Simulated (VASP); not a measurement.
# Mg4H9O8 (a cell with a defect) in VASP: notebook, part 2 of 2

VASP 6.6.1.

### 3 Single point, PBEsol

The input, INCAR:

```
PREC = Accurate
ENCUT = 520
EDIFF = 1E-6
ISMEAR = 0
SIGMA = 0.02
LREAL = Auto
LASPH = T
NELM = 80
ALGO = Normal
ISIF = 2
LWAVE = F
LCHARG = T
GGA = PS
LELF = T
LVHAR = T
NBANDS = 48
NELECT = 64.0
```

The input, KPOINTS:

```
Automatic mesh
0
Gamma
  2 2 2
```

The input, POSCAR:

```
Mg4H9O8
1.0
   -5.4473000000      0.0000000000      0.0000000000
    0.0000000000     -6.2900000000      0.0000000000
    0.0000000000      0.0000000000      4.7400000000
Mg H O
4 9 8
Direct
    0.5221054467      0.2469834658      0.0180339662
    0.0533886513      0.0244244833      0.0005540084
    0.4665667395      0.7242912560     -0.0514284810
    0.0062179428      0.4914302067     -0.0339187764
    0.2297551080      0.2337484897      0.5657394515
    0.8976854589      0.2744982512      0.4179917722
    0.7517529785     -0.0079033386      0.6264548523
    0.3794090650     -0.0324491256      0.4224383966
    0.1170155857      0.7726702703      0.5624723629
    0.7600510345      0.7343252782      0.4071628692
    0.6398487324      0.4511019078      0.5703706751
    0.3043788666      0.5215488076      0.4071649789
   -0.2453934977      0.8660483307      0.1098327004
    0.1956971344      0.2534302067      0.7657196203
    0.8601672388      0.2512128776      0.2192896624
    0.6829465974     -0.0145677266      0.8159185654
    0.3667870321     -0.0184109698      0.2182554852
    0.1475995447      0.7579041335      0.7637438819
    0.8410346410      0.7507496025      0.2229489451
    0.6712173003      0.4936728140      0.7649466245
    0.3333567088      0.4957476948      0.2073767932
```

Potentials or basis: VASP PAW PBE potentials, release 64 (Mg, H, O).

Command:

```sh
$ cat potpaw_PBE.64/Mg/POTCAR potpaw_PBE.64/H/POTCAR potpaw_PBE.64/O/POTCAR > POTCAR
$ mpirun -np 1 vasp_std > vasp.out
```

OUTCAR:

```text
PREC = Accurate
   ENCUT = 520
   EDIFF = 1E-6
   ISMEAR = 0
   LREAL = Auto
   LASPH = T
   NELM = 80
   ISIF = 2
   GGA = PS
   NELECT = 64.0

 ion  position               nearest neighbor table
   1  0.522  0.247  0.018-  15 2.07  21 2.08  16 2.10  17 2.10  20 2.12  14 2.14   2 2.91   3 3.04
                             4 3.06   4 3.21   2 3.22   3 3.32
   2  0.053  0.024  0.001-  13 1.98  14 1.98  17 2.01  15 2.05  18 2.08  16 2.21  19 2.33   1 2.91
                             3 2.95   4 2.95   1 3.22   4 3.37
[... 620 lines left out ...]
  Total       -1.6915752     -5.0894871     -6.5829704      2.5208897     -0.7317778      0.1934054
  in kB      -16.6875128    -50.2081619    -64.9414833     24.8687613     -7.2190412      1.9079583
  external PRESSURE =     -43.9457193 kB  Pullay stress =       0.0000000 kB

 VOLUME and BASIS-vectors are now :
 -----------------------------------------------------------------------------
  energy-cutoff  :      520.00
  volume of cell :      162.41
      direct lattice vectors                 reciprocal lattice vectors
    -5.447300000  0.000000000  0.000000000    -0.183577185  0.000000000  0.000000000
     0.000000000 -6.290000000  0.000000000     0.000000000 -0.158982512  0.000000000
     0.000000000  0.000000000  4.740000000     0.000000000  0.000000000  0.210970464

 POSITION                                       TOTAL-FORCE (eV/Angst)
 -----------------------------------------------------------------------------------
     -2.84406     -1.55353      0.08548        -0.007012     -0.006990     -0.022372
     -0.29082     -0.15363      0.00263         0.000587     -0.013093     -0.110958
     -2.54153     -4.55579      4.49623        -0.004979     -0.029731     -0.042464
     -0.03387     -3.09110      4.57922        -0.022586     -0.008378     -0.010467
     -1.25154     -1.47028      2.68161        -0.041593     -0.002877     -0.140982
     -4.88996     -1.72659      1.98128        -0.056512     -0.014272      0.128783
[... 13 lines left out ...]
     -3.65632     -3.10520      3.62585        -0.037920     -0.046698      0.097923
     -1.81589     -3.11825      0.98297        -0.032628      0.013084     -0.181242
 -----------------------------------------------------------------------------------
    total drift:                                0.011749      0.002552     -0.001958

  FREE ENERGIE OF THE ION-ELECTRON SYSTEM (eV)
  ---------------------------------------------------
  free  energy   TOTEN  =      -115.5725031799 eV

  energy  without entropy=     -115.5725031799  energy(sigma->0) =     -115.57250318
```

OSZICAR:

```text
N       E                     dE             d eps       ncg     rms          rms(c)
DAV:   1     0.310644107241E+03    0.31064E+03   -0.32232E+04   768   0.122E+03
DAV:   2    -0.102886441925E+03   -0.41353E+03   -0.39732E+03   976   0.275E+02
DAV:   3    -0.126716737799E+03   -0.23830E+02   -0.23696E+02   952   0.685E+01
DAV:   4    -0.126920947104E+03   -0.20421E+00   -0.20397E+00   928   0.710E+00
DAV:   5    -0.126922781415E+03   -0.18343E-02   -0.18340E-02   936   0.659E-01    0.199E+01
DAV:   6    -0.115873529416E+03    0.11049E+02   -0.36432E+01   912   0.275E+01    0.713E+00
DAV:   7    -0.115700773370E+03    0.17276E+00   -0.11756E+00   912   0.493E+00    0.454E+00
DAV:   8    -0.115578730849E+03    0.12204E+00   -0.31395E-01   952   0.356E+00    0.780E-01
DAV:   9    -0.115570413917E+03    0.83169E-02   -0.36817E-02   944   0.103E+00    0.240E-01
DAV:  10    -0.115571791811E+03   -0.13779E-02   -0.47277E-03   904   0.330E-01    0.120E-01
DAV:  11    -0.115572311758E+03   -0.51995E-03   -0.39349E-04   904   0.146E-01    0.474E-02
DAV:  12    -0.115572496434E+03   -0.18468E-03   -0.21360E-04   880   0.785E-02    0.137E-02
DAV:  13    -0.115572502182E+03   -0.57484E-05   -0.17790E-05   936   0.296E-02    0.607E-03
DAV:  14    -0.115572503180E+03   -0.99779E-06   -0.32464E-06   800   0.118E-02
   1 F= -.11557250E+03 E0= -.11557250E+03  d E =-.198437E-21
```

stdout:

```text
POSCAR found type information on POSCAR MgH O
 POSCAR found :  3 types and      21 ions
 scaLAPACK will be used
 -----------------------------------------------------------------------------
|                                                                             |
|                                                                             |
|     You enforced a specific xc type in the INCAR file but a different       |
|     I HOPE YOU KNOW WHAT YOU ARE DOING!                                     |
|                                                                             |
 -----------------------------------------------------------------------------

 LDA part: xc-table for (Slater+PW92), standard interpolation
 POSCAR, INCAR and KPOINTS ok, starting setup
 FFT: planning ... GRIDC
 FFT: planning ... GRID_SOFT
 FFT: planning ... GRID
 WAVECAR not read
 entering main loop
 the old and the new charge density differ
 old charge density:    65.00000 new   64.00000
    0.199E+01
```

It took 2 min on 1 thread of Intel Xeon Platinum 8559C (Emerald Rapids), shared host; peak memory 0.25 GiB.

Results:

```
Free energy            : -115.5725 eV
Largest force          : 0.225 eV/Å
Band gap on the k mesh : 4.02 eV, direct
```

Forces in eV/Å, atoms in the order of the input:
```
Mg  -0.007 -0.007 -0.022
Mg   0.001 -0.013 -0.111
Mg  -0.005 -0.030 -0.042
Mg  -0.023 -0.008 -0.010
H   -0.042 -0.003 -0.141
H   -0.057 -0.014  0.129
H   -0.007 -0.059 -0.181
H    0.025  0.009  0.122
H    0.040 -0.010 -0.152
H    0.001  0.114  0.193
H    0.012  0.062 -0.125
H    0.005 -0.039  0.117
H    0.044 -0.050  0.214
O    0.015 -0.017  0.088
O    0.043  0.032 -0.168
O    0.025  0.001  0.174
O    0.031 -0.014 -0.161
O    0.002  0.013  0.143
O   -0.033  0.066  0.016
O   -0.038 -0.047  0.098
O   -0.033  0.013 -0.181
```

Caveat: the k mesh is coarse (spacing up to 0.66 Å⁻¹), so the values aren't converged; the cell carries a net charge on a neutralising background, which shifts energy and pressure; the cell is charged against a uniform background, so pressure and absolute levels hang on convention; the PAW data sets were made with another functional, which shifts forces and pressure a little. A hybrid or GW would open this gap; PBEsol tends to underestimate it.
